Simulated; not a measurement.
# MnAu: magnetic orders on spinors

Aim: compare arrangements of the moments in a cell of MnAu on spinors, without spin-orbit coupling. Methods of the runs shown: PAW. Its runs: parallel moments (PAW); parallel moments on spinors (PAW); moments marked - in +- held at 45 degrees to the others (PAW); moments marked - in +- held at 90 degrees to the others (PAW); moments marked - in +- held at 135 degrees to the others (PAW); moments start +- on spinors (PAW).

Computed with an electronic-structure code (DFT, PBE, PAW with the program's default frozen-core files, scalar-relativistic, unless a step's input says otherwise).

**1. The structure to begin with**

It takes space group Pm-3m (No. 221, cubic). The conventional cell has a = 3.208 Å, b = 3.208 Å, c = 3.208 Å, α = 90.00°, β = 90.00°, γ = 90.00°. Mn (site symmetry m-3m) is surrounded by 8 Au at 2.78 Å. Au (site symmetry m-3m) has 8 Mn at 2.78 Å as nearest neighbours.

Coordinates:

```
CELL_PARAMETERS angstrom
3.20776 0.00000 0.00000
0.00000 3.20776 0.00000
0.00000 0.00000 6.41552
ATOMIC_POSITIONS crystal
Mn 0.50000 0.50000 0.25000
Mn 0.50000 0.50000 0.75000
Au 0.00000 0.00000 0.00000
Au 0.00000 0.00000 0.50000
```

In patterns such as +-, the signs follow the magnetic atoms in the order of the input.

Atoms are numbered in the order of the input: Mn1, Mn2, Au3, Au4.

**2. Parallel moments, PAW**

input.yaml reads:

```yaml
crystal:
  lattice:
    - [3.20775807, 0.0, 0.0]
    - [0.0, 3.20775807, 0.0]
    - [0.0, 0.0, 6.41551614]
  atoms:
    - { symbol: Mn, position: [0.5, 0.5, 0.25], spin: 4.0 }
    - { symbol: Mn, position: [0.5, 0.5, 0.75], spin: 4.0 }
    - { symbol: Au, position: [0.0, 0.0, 0.0] }
    - { symbol: Au, position: [0.0, 0.0, 0.5] }
magnetization:
  spin_polarized: true
kpoints:
  mp_grid: { grid: [8, 8, 4] }
scf:
  occupations: { method: fermi_dirac, width: 0.03 }
  lower_state_search: "off"
hamiltonian:
  xc: pbe
  pseudopotentials: { kind: paw }
output:
  forces: true
  stress: true
  eigenvalues: true
```

The run is started by

```sh
$ dft run input.yaml --threads 2 --pin off --max-ram 6144MiB --backend cpu --events-out ev --progress --plain --runs-dir out
```

The log of the run (excerpt; [...] marks lines left out):

```text
[...]
Pseudopotentials: kind: paw
Pseudopotential: Mn, paw, valence charge 15, recommended cutoff 420 eV (normal)
Pseudopotential: Au, paw, valence charge 19, recommended cutoff 420 eV (normal)
Functional definition: PBE
[...]
Crystal: 4 atoms, lattice volume = 66.014 Å³
Basis set: ecut = 420 eV, 1261 PW (Γ), exchange–correlation on 48×48×90 points (8 copies of the dense FFT grid, shifted against one another)
Bands: 46, of which v1, the nominal top of the filled ones, is band 34 counted from 1 (33 counted from 0)
Symmetry: 32 space group operations
Space group: Pm-3m (ITA 221), of the structure as read, at distance tolerance 4.0e-5 Å
Magnetic group: BNS 221.92 (UNI 1594), of the structure as read, at distance tolerance 4.0e-5 Å
k-points: 45 of 256
[...]
Starting moments: Σ|m| = 8 μB on 2 of 4 sites
[...]
SCF iter   1: F=—  HF=-34135.885873 eV  |F-HF|=—  |Δ(HF+E_count)|=         —  Δρ=5.74e-1 (↑2.40e-1 ↓5.74e-1)  dr2=5.53e2  dr2_m=2.60e1  M=1.130 μB ∫|m|=1.144 μB  β_m=0.30  ethr=3.10e-3  ⟨swp⟩=5.2  Hψ=13618  notcnv=0
[...]
spin=Collinear: Kerker preconditioning applied to the charge; magnetization (m = ρ↑ − ρ↓) channel mixes plain (no charge-response kernel on spin).
[...]
spin-set hold released at iteration 3 (the charge has settled, or the pull on large starting moments outlasts its swing): the magnetisation degrees of freedom join the quasi-Newton model from the next iteration; the mixer history was flushed
[...]
SCF iter  11: F=-34096.315936 eV  HF=-34096.315936 eV  |F-HF|=5.24e-10  |Δ(HF+E_count)|=   1.63e-7  Δρ=2.63e-6 (↑1.81e-6 ↓2.63e-6)  dr2=8.37e-9  dr2_m=5.15e-10  M=8.112 μB ∫|m|=8.450 μB  ethr=1.02e-10  ⟨swp⟩=2.0  Hψ=12725  notcnv=0
[...]
SCF converged after 11 iterations
Magnetization: 8.1116 μB (38.0558 up, 29.9442 down)
Absolute magnetization: 8.4524 μB (∫|ρ↑−ρ↓|, with the PAW one-centre terms)
Spin contamination: 0.2697 ħ² per cell (⟨S²⟩ above its minimum at these occupations)
Per-site moments (μB) at R_I (Å): [(3.895764196008783, 1.1459249908484985), (3.8957641960087845, 1.1459249908484985), (0.08157167679337375, 1.1459249908484985), (0.08157167679337403, 1.1459249908484985)]
Free energy (F): -34096.315936 eV
[...]
E sigma→0 (E₀):  -34096.311432 eV
Entropy (-TS):   -0.009007 eV (-2.252 meV/atom)
Fermi energy:    17.467595 eV
[...]
--- Forces (eV/Å), atoms counted from 1 ---
  atom   1  Mn     0.00000000     0.00000000     0.00000000
  atom   2  Mn     0.00000000     0.00000000     0.00000000
  atom   3  Au    -0.00000000    -0.00000000     0.00000000
  atom   4  Au    -0.00000000    -0.00000000     0.00000000
[...]
--- Stress (GPa, compression-positive) ---
        0.589415       0.000000       0.000000
        0.000000       0.589415       0.000000
        0.000000       0.000000       0.589410
  P = ⅓ Tr σ = 0.5894 GPa (5.894 kbar)
--- Band table (eV; the first three rows and the last of 90) ---
[...]
```

Run time: 7.5 s. Hardware: 2 threads of Intel Xeon Platinum 8488C (Sapphire Rapids), shared host; peak memory 0.52 GiB.

In short: total moment 8.11 μB; site moments Mn1 3.90, Mn2 3.90, Au3 0.08, Au4 0.08 μB; pressure 0.59 GPa; no gap.

**3. Parallel moments on spinors, PAW**

input.yaml reads:

```yaml
crystal:
  lattice:
    - [3.20775807, 0.0, 0.0]
    - [0.0, 3.20775807, 0.0]
    - [0.0, 0.0, 6.41551614]
  atoms:
    - { symbol: Mn, position: [0.5, 0.5, 0.25], spin: 3.9, spin_axis: [0.0, 0.0, 1.0] }
    - { symbol: Mn, position: [0.5, 0.5, 0.75], spin: 3.9, spin_axis: [0.0, 0.0, 1.0] }
    - { symbol: Au, position: [0.0, 0.0, 0.0] }
    - { symbol: Au, position: [0.0, 0.0, 0.5] }
magnetization:
  noncollinear: true
kpoints:
  mp_grid: { grid: [8, 8, 4] }
scf:
  occupations: { method: fermi_dirac, width: 0.03 }
  lower_state_search: "off"
hamiltonian:
  xc: pbe
  pseudopotentials: { kind: paw }
output:
  eigenvalues: false
  write_density: true
  write_potential: true
  elf: true
  volumetric_format: npy
```

The run is started by

```sh
$ dft run input.yaml --threads 2 --pin off --max-ram 6144MiB --backend cpu --events-out ev --progress --plain --runs-dir out
```

The log of the run (excerpt; [...] marks lines left out):

```text
settings of this run that can trade accuracy for cost: output.eigenvalues: false. Do not mix this run's numbers with those of runs without the same settings; the input reference describes each key
[...]
Pseudopotentials: kind: paw
Pseudopotential: Mn, paw, valence charge 15, recommended cutoff 420 eV (normal)
Pseudopotential: Au, paw, valence charge 19, recommended cutoff 420 eV (normal)
Functional definition: PBE
[...]
Crystal: 4 atoms, lattice volume = 66.014 Å³
Basis set: ecut = 420 eV, 1261 PW (Γ)
Bands: 82, of which v1, the nominal top of the filled ones, is band 68 counted from 1 (67 counted from 0)
Symmetry: 32 space group operations + 32 with time reversal
[...]
Magnetization: |M| = 8.1117 μB,  M = (+0.0000, +0.0000, +8.1117) μB
Absolute magnetization: 8.4525 μB (∫|m|, with the PAW one-centre terms)
Moment direction: held on its axis by an average over the rotations of spin about it
  site 0: m = (+0.0000, +0.0000, +3.8958) μB, |m| = 3.8958 μB  (R = 1.15 Å)
  site 1: m = (+0.0000, +0.0000, +3.8958) μB, |m| = 3.8958 μB  (R = 1.15 Å)
  site 2: m = (+0.0000, +0.0000, +0.0816) μB, |m| = 0.0816 μB  (R = 1.15 Å)
  site 3: m = (+0.0000, +0.0000, +0.0816) μB, |m| = 0.0816 μB  (R = 1.15 Å)
Free energy (F): -34096.315936 eV
[...]
E sigma→0 (E₀):  -34096.311433 eV
Entropy (-TS):   -0.009007 eV (-2.252 meV/atom)
Fermi energy:    17.467536 eV
[...]
settings of this run that can trade accuracy for cost: output.eigenvalues: false. Do not mix this run's numbers with those of runs without the same settings; the input reference describes each key
```

It took 29 s on 2 threads of Intel Xeon Platinum 8488C (Sapphire Rapids), shared host; peak memory 0.73 GiB.

Read from it: total moment 8.11 μB; moments (x, y, z) Mn1 (0.00, 0.00, 3.90), Mn2 (0.00, 0.00, 3.90), Au3 (0.00, 0.00, 0.08), Au4 (0.00, 0.00, 0.08) μB.

Density in a lattice plane of the grid's cell (edges 3.21 and 6.42 Å, at 0.000 of the third edge), which holds Au.

Ten even steps from ' ' (0.13 e/Å³) to '@' (15.02 e/Å³):
```
##++--..          ..--++
--::..              ..::
                        
                        
                        
                        
                        
--::..              ..::
##++--..          ..--++
@@##==..          ..==##
##++--..          ..--++
--::..              ..::
                        
                        
                        
                        
                        
--::..              ..::
##++--..          ..--++
@@##==..          ..==##
```
Columns run along the first of these edges and rows up along the second, over one cell in 12 and 20 even steps from the bottom left corner. Atoms in the plane (fractional): Au at (0.00, 0.00), Au at (0.00, 0.50).

ELF in the same plane.

Values, 12 rows by 6 columns:
```
0.59 0.48 0.29 0.24 0.29 0.48
0.32 0.29 0.28 0.23 0.28 0.29
0.21 0.24 0.23 0.16 0.23 0.24
0.31 0.28 0.28 0.23 0.28 0.28
0.59 0.48 0.29 0.24 0.29 0.48
0.78 0.58 0.32 0.21 0.32 0.58
0.59 0.48 0.29 0.24 0.29 0.48
0.31 0.28 0.28 0.23 0.28 0.28
0.21 0.24 0.23 0.16 0.23 0.24
0.32 0.29 0.28 0.23 0.28 0.29
0.59 0.48 0.29 0.24 0.29 0.48
0.79 0.59 0.32 0.21 0.32 0.59
```
Columns run along the first of these edges and rows up along the second, over one cell in 6 and 12 even steps from the bottom left corner. Atoms in the plane (fractional): Au at (0.00, 0.00), Au at (0.00, 0.50).

Both are smooth fields of the valence electrons: close to the nuclei they are not physical.

**4. Moments marked - in +- held at 45 degrees to the others, PAW**

input.yaml reads:

```yaml
crystal:
  lattice:
    - [3.20775807, 0.0, 0.0]
    - [0.0, 3.20775807, 0.0]
    - [0.0, 0.0, 6.41551614]
  atoms:
    - { symbol: Mn, position: [0.5, 0.5, 0.25], spin: 3.9, spin_axis: [0.0, 0.0, 1.0] }
    - { symbol: Mn, position: [0.5, 0.5, 0.75], spin: 3.9, spin_axis: [0.70710678, 0.0, 0.70710678] }
    - { symbol: Au, position: [0.0, 0.0, 0.0] }
    - { symbol: Au, position: [0.0, 0.0, 0.5] }
magnetization:
  noncollinear: true
  spin_locking: { lock_directions: true }
kpoints:
  mp_grid: { grid: [8, 8, 4] }
scf:
  occupations: { method: fermi_dirac, width: 0.03 }
  max_iter: 150
  lower_state_search: "off"
hamiltonian:
  xc: pbe
  pseudopotentials: { kind: paw }
output:
  eigenvalues: false
```

The run is started by

```sh
$ dft run input.yaml --threads 2 --pin off --max-ram 6144MiB --backend cpu --events-out ev --progress --plain --runs-dir out
```

The log of the run:

```text
settings of this run that can trade accuracy for cost: output.eigenvalues: false. Do not mix this run's numbers with those of runs without the same settings; the input reference describes each key
Engine: dft
Pseudopotentials: kind: paw
Pseudopotential: Mn, paw, valence charge 15, recommended cutoff 420 eV (normal)
Pseudopotential: Au, paw, valence charge 19, recommended cutoff 420 eV (normal)
Functional definition: PBE
  parameter kappa = 0.804
  parameter beta = 0.06672455060314922
  exchange = pbe_x(kappa = kappa, mu = beta*pi^2/3)
  correlation = pbe_c(beta = beta)
Crystal: 4 atoms, lattice volume = 66.014 Å³
Basis set: ecut = 420 eV, 1261 PW (Γ)
Bands: 82, of which v1, the nominal top of the filled ones, is band 68 counted from 1 (67 counted from 0)
Symmetry: 32 space group operations + 32 with time reversal
Moments: of one size on atoms that these operations exchange, one fixing the others by the rotation that the starting moments gave each, and all in one plane where the starting moments lie in one or along one axis (crystal.symmetry.detect: false holds none)
k-points: 45 of 256
Non-local potential: Mn, projectors of the file, l = 0: 3, l = 1: 2, l = 2: 3, l = 3: 1
Non-local potential: Au, projectors of the file, l = 0: 3, l = 1: 2, l = 2: 2, l = 3: 1
PAW form: soft (Blöchl's): semilocal exchange-correlation on the pseudo side does not see the compensation charge
PAW one-centre angular grid: Mn, 590 points (default); XC on 64 Gauss nodes
PAW one-centre angular grid: Au, 590 points (default); XC on 64 Gauss nodes
Initial density: superposition of atomic densities (chi_scale 0.1, normalization cell, long waves kept (reshape's long-wave potential 0.00 eV rms))
Starting moments: Σ|m| = 7.8 μB on 2 of 4 sites
Initial wavefunctions: pseudopotential atomic-orbital guess
Functional: x = pbe(κ = 0.804, μ = 0.2195149727645171), c = pbe(β = 0.06672455060314922)
SCF iter   1: F=-33615.712478 eV  HF=-34136.123800 eV  |F-HF|=5.20e2  |Δ(HF+E_count)|=         —  Δρ=7.76e-1  dr2=5.55e2  dr2_m=2.66e1  ethr=3.10e-3  |M|=1.14e0 ∫|m|=1.28e0 μB  |m|>n=0.0e0 m-floor=0.0e0 τ_xc=1.5e-3 mc-row=0.0e0  β_m=0.30  ⟨swp⟩=3.9  Hψ=10499  notcnv=0  defer=2
preconditioner: auto → Kerker (q_TF=auto, 2.742 Å⁻¹)  [metal: Δε(μ)=0.008 eV  Ē_g=5.863 eV  σ=0.030 eV  W_gap=0.07  n_scr=16 (ndim 8)  ℏωp=27.4 eV  f_vac=0.000  D(μ)=5.96/eV (n_scr^D=76)]
spin=Noncollinear: Kerker preconditioning applied to the charge; magnetization (m_x, m_y, m_z) channels mix plain (no charge-response kernel on spin).
SCF iter   2: F=-34056.122683 eV  HF=-34102.787634 eV  |F-HF|=4.67e1  |Δ(HF+E_count)|=    3.33e1  Δρ=3.15e-1  dr2=4.81e1  dr2_m=7.46e-1  ethr=3.10e-3  |M|=5.13e0 ∫|m|=5.77e0 μB  |m|>n=0.0e0 m-floor=0.0e0 τ_xc=5.4e-2 mc-row=0.0e0  β_m=0.27  ⟨swp⟩=4.8  Hψ=10289  notcnv=0  defer=151
SCF iter   3: F=-34092.878533 eV  HF=-34095.909494 eV  |F-HF|=3.03e0  |Δ(HF+E_count)|=    6.88e0  Δρ=1.03e-1  dr2=3.97e0  dr2_m=1.01e0  ethr=3.10e-3  |M|=6.82e0 ∫|m|=7.45e0 μB  |m|>n=0.0e0 m-floor=0.0e0 τ_xc=4.8e-2 mc-row=0.0e0  β_m=0.32  ⟨swp⟩=4.0  Hψ=8554  notcnv=0  defer=153
SCF iter   4: F=-34095.945432 eV  HF=-34095.681595 eV  |F-HF|=2.64e-1  |Δ(HF+E_count)|=   2.28e-1  Δρ=6.69e-2  dr2=4.08e-1  dr2_m=9.61e-1  ethr=3.10e-3  |M|=7.00e0 ∫|m|=7.77e0 μB  |m|>n=0.0e0 m-floor=0.0e0 τ_xc=4.7e-2 mc-row=0.0e0  β_m=0.66  ⟨swp⟩=2.7  Hψ=6914  notcnv=0  defer=155
SCF iter   5: F=-34096.558402 eV  HF=-34096.509139 eV  |F-HF|=4.93e-2  |Δ(HF+E_count)|=   8.28e-1  Δρ=6.93e-2  dr2=3.08e-1  dr2_m=1.43e0  ethr=6.00e-4  |M|=7.65e0 ∫|m|=8.20e0 μB  |m|>n=0.0e0 m-floor=0.0e0 τ_xc=4.7e-2 mc-row=0.0e0  β_m=0.48  ⟨swp⟩=3.0  Hψ=7931  notcnv=0  defer=145
SCF iter   6: F=-34096.223159 eV  HF=-34096.302737 eV  |F-HF|=7.96e-2  |Δ(HF+E_count)|=   2.06e-1  Δρ=3.08e-2  dr2=1.70e-1  dr2_m=2.05e-1  ethr=4.53e-4  |M|=7.32e0 ∫|m|=8.26e0 μB  |m|>n=0.0e0 m-floor=0.0e0 τ_xc=5.6e-2 mc-row=0.0e0  β_m=0.52  ⟨swp⟩=2.6  Hψ=4839  notcnv=0  defer=145
SCF iter   7: F=-34096.253585 eV  HF=-34096.360179 eV  |F-HF|=1.07e-1  |Δ(HF+E_count)|=   5.74e-2  Δρ=1.53e-2  dr2=1.24e-1  dr2_m=4.82e-2  ethr=2.50e-4  |M|=7.43e0 ∫|m|=8.39e0 μB  |m|>n=0.0e0 m-floor=0.0e0 τ_xc=5.7e-2 mc-row=0.0e0  β_m=0.76  ⟨swp⟩=2.4  Hψ=4550  notcnv=0  defer=145
SCF iter   8: F=-34096.334021 eV  HF=-34096.350321 eV  |F-HF|=1.63e-2  |Δ(HF+E_count)|=   9.86e-3  Δρ=1.08e-2  dr2=2.20e-2  dr2_m=2.24e-2  ethr=1.82e-4  |M|=7.46e0 ∫|m|=8.42e0 μB  |m|>n=0.0e0 m-floor=0.0e0 τ_xc=5.5e-2 mc-row=0.0e0  β_m=0.88  ⟨swp⟩=2.1  Hψ=4674  notcnv=0  defer=151
SCF iter   9: F=-34096.344665 eV  HF=-34096.351916 eV  |F-HF|=7.25e-3  |Δ(HF+E_count)|=   1.59e-3  Δρ=6.45e-3  dr2=9.40e-3  dr2_m=8.17e-3  ethr=3.24e-5  |M|=7.48e0 ∫|m|=8.44e0 μB  |m|>n=0.0e0 m-floor=0.0e0 τ_xc=5.4e-2 mc-row=0.0e0  β_m=0.91  ⟨swp⟩=2.0  Hψ=4426  notcnv=0  defer=151
SCF iter  10: F=-34096.352400 eV  HF=-34096.352460 eV  |F-HF|=5.99e-5  |Δ(HF+E_count)|=   5.45e-4  Δρ=5.09e-4  dr2=1.16e-4  dr2_m=9.80e-6  ethr=1.38e-5  |M|=7.50e0 ∫|m|=8.48e0 μB  |m|>n=0.0e0 m-floor=0.0e0 τ_xc=5.3e-2 mc-row=0.0e0  β_m=0.96  ⟨swp⟩=2.0  Hψ=5426  notcnv=0  defer=151
SCF iter  11: F=-34096.352455 eV  HF=-34096.352476 eV  |F-HF|=2.06e-5  |Δ(HF+E_count)|=   1.55e-5  Δρ=1.95e-4  dr2=2.67e-5  dr2_m=8.37e-7  ethr=1.71e-7  |M|=7.50e0 ∫|m|=8.48e0 μB  |m|>n=0.0e0 m-floor=0.0e0 τ_xc=5.2e-2 mc-row=0.0e0  β_m=0.98  ⟨swp⟩=2.0  Hψ=4461  notcnv=0  defer=151
SCF iter  12: F=-34096.352478 eV  HF=-34096.352478 eV  |F-HF|=2.94e-7  |Δ(HF+E_count)|=   2.26e-6  Δρ=3.19e-5  dr2=5.42e-7  dr2_m=8.75e-8  ethr=3.92e-8  |M|=7.51e0 ∫|m|=8.48e0 μB  |m|>n=0.0e0 m-floor=0.0e0 τ_xc=5.2e-2 mc-row=0.0e0  β_m=0.97  ⟨swp⟩=2.0  Hψ=5134  notcnv=0  defer=151
SCF iter  13: F=-34096.352478 eV  HF=-34096.352478 eV  |F-HF|=1.46e-8  |Δ(HF+E_count)|=   1.78e-7  Δρ=9.07e-6  dr2=4.95e-8  dr2_m=2.10e-9  ethr=1.47e-10  |M|=7.51e0 ∫|m|=8.48e0 μB  |m|>n=0.0e0 m-floor=0.0e0 τ_xc=5.2e-2 mc-row=0.0e0  ⟨swp⟩=3.0  Hψ=9802  notcnv=0
Constraint outer step 1 at iter 13: max|Δm| = 1.05e-2 μB  λ_eff = 1.000 eV/μB²  [c0 t0: gradient δμ = -2.092e-2 eV/μB]
Mixer restart at iter 13: flushing history
SCF iter  14: F=-34096.354225 eV  HF=-34096.353349 eV  |F-HF|=8.76e-4  |Δ(HF+E_count)|=         —  Δρ=4.71e-3  dr2=4.92e-7  dr2_m=4.47e-3  ethr=7.28e-11  |M|=7.54e0 ∫|m|=8.48e0 μB  |m|>n=0.0e0 m-floor=0.0e0 τ_xc=5.1e-2 mc-row=0.0e0  β_m=0.97  ⟨swp⟩=5.0  Hψ=10242  notcnv=0  defer=156
SCF iter  15: F=-34096.364984 eV  HF=-34096.357892 eV  |F-HF|=7.09e-3  |Δ(HF+E_count)|=   4.54e-3  Δρ=1.33e-2  dr2=2.67e-6  dr2_m=3.59e-2  ethr=7.23e-10  |M|=7.44e0 ∫|m|=8.48e0 μB  |m|>n=0.0e0 m-floor=0.0e0 τ_xc=5.4e-2 mc-row=0.0e0  β_m=0.61  ⟨swp⟩=5.0  Hψ=10950  notcnv=0  defer=156  recentre
SCF iter  16: F=-34096.352058 eV  HF=-34096.352057 eV  |F-HF|=1.13e-6  |Δ(HF+E_count)|=   5.84e-3  Δρ=1.72e-4  dr2=5.82e-8  dr2_m=6.26e-6  ethr=1.47e-10  |M|=7.51e0 ∫|m|=8.48e0 μB  |m|>n=0.0e0 m-floor=0.0e0 τ_xc=5.2e-2 mc-row=0.0e0  β_m=0.56  ⟨swp⟩=1.9  Hψ=15465  notcnv=0
SCF iter  17: F=-34096.352042 eV  HF=-34096.352042 eV  |F-HF|=2.41e-8  |Δ(HF+E_count)|=   1.48e-5  Δρ=2.46e-5  dr2=9.82e-9  dr2_m=1.45e-7  ethr=8.56e-11  |M|=7.51e0 ∫|m|=8.48e0 μB  |m|>n=0.0e0 m-floor=0.0e0 τ_xc=5.2e-2 mc-row=0.0e0  β_m=0.65  ⟨swp⟩=3.0  Hψ=8455  notcnv=0
SCF iter  18: F=-34096.352041 eV  HF=-34096.352041 eV  |F-HF|=3.91e-9  |Δ(HF+E_count)|=   9.82e-7  Δρ=1.26e-5  dr2=1.44e-8  dr2_m=4.10e-8  ethr=1.44e-11  |M|=7.51e0 ∫|m|=8.48e0 μB  |m|>n=0.0e0 m-floor=0.0e0 τ_xc=5.2e-2 mc-row=0.0e0  ⟨swp⟩=3.0  Hψ=8270  notcnv=0
SCF 1 converged in 18 iterations: F = -34096.352041 eV  dr2 = 1.44e-8
SCF converged after 18 iterations
Stability not checked: this state was not tested for a lower state beside it, because a magnetisation constraint still acts at the end of the SCF (magnetization_constraint; see scf.lower_state_search)
Magnetization: |M| = 7.5135 μB,  M = (+2.8753, +0.0000, +6.9415) μB
Absolute magnetization: 8.4835 μB (∫|m|, with the PAW one-centre terms)
  site 0: m = (+0.0001, +0.0000, +3.9002) μB, |m| = 3.9002 μB  (R = 1.15 Å)
  site 1: m = (+2.7578, -0.0000, +2.7580) μB, |m| = 3.9002 μB  (R = 1.15 Å)
  site 2: m = (+0.0295, +0.0000, +0.0712) μB, |m| = 0.0771 μB  (R = 1.15 Å)
  site 3: m = (+0.0295, -0.0000, +0.0712) μB, |m| = 0.0771 μB  (R = 1.15 Å)
--- Magnetisation constraints (ε_frz = 1.0e-4 eV) ---
  site  kind           target                            achieved (μB)             |Δ|max (μB)  g (eV/μB)                     λ_eff  esc  ok   flags
  0     per_site_axis  ê (+0.000, +0.000, +1.000) ≥0.00  (+0.000, -0.000, +3.900)  1.05e-4      (-2.1e-2, -4.5e-44, +0.0e0)   1.000  0    yes
  1     per_site_axis  ê (+0.707, +0.000, +0.707) ≥0.00  (+2.758, +0.000, +2.758)  7.43e-5      (+1.5e-2, +4.5e-44, -1.5e-2)  1.000  0    yes
Free energy (F): -34096.352041 eV
Harris-Foulkes:  -34096.352041 eV  (|F-HF|=3.91e-9)
Internal energy: -34096.344117 eV  (E = F + TS)
E sigma→0 (E₀):  -34096.348079 eV
Entropy (-TS):   -0.007924 eV (-1.981 meV/atom)
Fermi energy:    17.440343 eV
--- Per-component energies (eV) ---
  E_band       = -962.162385
  E_kinetic    = 1808.828665
  E_local      = -7417.715014  (includes V_loc(G=0)·N_el)
  E_nonlocal   = 642.846981
  E_hartree    = 3087.037025
  E_xc         = -680.516039
  E_vxc        = -837.565186  (∫ρ·V_xc dr)
  E_paw        = -22021.213911  (= ΣΔE_a)
  E_vpaw       = -1332.627882  (= ΣTr[D̂ρ^β])
  E_aug_tail   = 0.002926  (compensation charges beyond the density's cutoff)
  E_constr_dc  = -0.000000  (∫m·b dr)
  E_ewald      = -9515.614746
  E_smearing   = -0.007924  (= −TS)
  E_closure    = -0.000004  (closes the sum)
  E_penalty    = -0.000000  (constraint; not in F)
  Σ components = -34096.352041   (vs F -34096.352041, Δ=0.00e0)
settings of this run that can trade accuracy for cost: output.eigenvalues: false. Do not mix this run's numbers with those of runs without the same settings; the input reference describes each key
```

It took 39 s on 2 threads of Intel Xeon Platinum 8488C (Sapphire Rapids), shared host; peak memory 0.73 GiB.

In short: total moment 7.51 μB; moments (x, y, z) Mn1 (0.00, 0.00, 3.90), Mn2 (2.76, 0.00, 2.76), Au3 (0.03, 0.00, 0.07), Au4 (0.03, 0.00, 0.07) μB.

[end of part 1 of 2]
